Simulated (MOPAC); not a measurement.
# How the settings of MOPAC move a run on ZnCdSe₂

Simulated with MOPAC 23.2.5. This is a test of settings. The cell began as a database structure and was relaxed with r2SCAN in plane waves (unnamed code). It may be hypothetical. All runs are without spin polarisation.

Space group P3m1 (No. 156), trigonal; conventional cell a = 4.154 Å, c = 6.882 Å, 25.72 Å³ an atom. Zn is surrounded by 4 Se at 2.45–2.51 Å; Cd is surrounded by 4 Se at 2.61–2.65 Å; Se is surrounded by 3 Zn at 2.51 Å and 1 Cd at 2.65 Å; Se is surrounded by 1 Zn at 2.45 Å and 3 Cd at 2.61 Å.

The base run uses PM7 on a cluster of 72 atoms.

```
PM7 1SCF GRADIENTS AUX(PRECISION=6) THREADS=1
crystal as a cluster of 3x3x2 conventional cells

Zn 0.000000 1 0.000000 1 0.004281 1
Cd 2.077171 1 1.199255 1 3.397281 1
Se 2.077171 1 1.199255 1 0.751276 1
Se 0.000000 1 0.000000 1 4.436129 1
Zn 0.000000 1 0.000000 1 6.886465 1
Cd 2.077171 1 1.199255 1 10.279466 1
Se 2.077171 1 1.199255 1 7.633460 1
Se 0.000000 1 0.000000 1 11.318314 1
Zn -2.077171 1 3.597766 1 0.004281 1
Cd 0.000000 1 4.797022 1 3.397281 1
Se 0.000000 1 4.797022 1 0.751276 1
Se -2.077171 1 3.597766 1 4.436129 1
Zn -2.077171 1 3.597766 1 6.886465 1
Cd 0.000000 1 4.797022 1 10.279466 1
Se 0.000000 1 4.797022 1 7.633460 1
Se -2.077171 1 3.597766 1 11.318314 1
Zn 8.308685 1 7.195532 1 0.004281 1
Cd -2.077171 1 8.394788 1 3.397281 1
Se -2.077171 1 8.394788 1 0.751276 1
Se 8.308685 1 7.195532 1 4.436129 1
Zn 8.308685 1 7.195532 1 6.886465 1
Cd -2.077171 1 8.394788 1 10.279466 1
[... 36 lines left out ...]
Se 8.308685 1 4.797022 1 0.751276 1
Se 6.231514 1 3.597766 1 4.436129 1
Zn 6.231514 1 3.597766 1 6.886465 1
Cd 8.308685 1 4.797022 1 10.279466 1
Se 8.308685 1 4.797022 1 7.633460 1
Se 6.231514 1 3.597766 1 11.318314 1
Zn 4.154342 1 7.195532 1 0.004281 1
Cd 6.231514 1 8.394788 1 3.397281 1
Se 6.231514 1 8.394788 1 0.751276 1
Se 4.154342 1 7.195532 1 4.436129 1
Zn 4.154342 1 7.195532 1 6.886465 1
Cd 6.231514 1 8.394788 1 10.279466 1
Se 6.231514 1 8.394788 1 7.633460 1
Se 4.154342 1 7.195532 1 11.318314 1
Tv 12.463027 1 0.000000 1 0.000000 1
Tv -6.231514 1 10.793298 1 0.000000 1
Tv 0.000000 1 0.000000 1 13.764369 1
```

Command: `mopac run.mop`. It took 6 s on 1 thread of Arm Neoverse V2, on a shared host, peak memory 0.025 GiB.

It converged with a gap of 2.45 eV. MOPAC's gap is a Hartree-Fock orbital gap, usually far wider than a measured one, and its energy is the heat of formation.

Each further run moved one setting: CUTOFP (reach of the lattice sums in Å); method (Hamiltonian); ITRY (limit on SCF cycles); cluster (size of the cluster in conventional cells). Changes are from the base run, which isn't itself converged in every setting; energies of another Hamiltonian, functional, basis or charge aren't compared.

```csv
setting,how it ended,gap change (eV),energy change (meV/atom),time (s)
CUTOFP = 10,converged,-0.02,-13.7,5.4
CUTOFP = 40,converged,0.00,1.1,6.5
method = MNDO,refused,–,–,0.04
method = PM6-D3H4,converged,-0.19,–,2.1
ITRY = 3 (poor on purpose),not converged,–,–,0.48
cluster = 1x1x1 (poor on purpose),refused,–,–,0.04
```

With method = MNDO nothing was computed: the Hamiltonian has no parameters for an element here. With ITRY = 3 the cycle ended unconverged. With cluster = 1x1x1 nothing was computed: the program stopped at its input check.

The end of the log, shortened, for method = MNDO:

```
    NO.       ATOM           X           Y           Z
 Zn: (MNDO): M.J.S. DEWAR, K.M. MERZ, ORGANOMETALLICS, 5, 1494-1496 (1986)
 DATA ARE NOT AVAILABLE FOR ELEMENT NO. 48
          SOME ELEMENTS HAVE BEEN SPECIFIED FOR WHICH
          NO PARAMETERS ARE AVAILABLE.  CALCULATION STOPPED.
          Parameters for some elements are missing
           Empirical Formula: Zn18 Cd18 Se36  =    72 atoms
 *     Error and normal termination messages reported in this calculation     *
 * Parameters for some elements are missing                                   *
 * JOB ENDED NORMALLY                                                         *
 TOTAL JOB TIME:             0.00 SECONDS
 == MOPAC DONE ==
```

Spin-orbit coupling is left out.
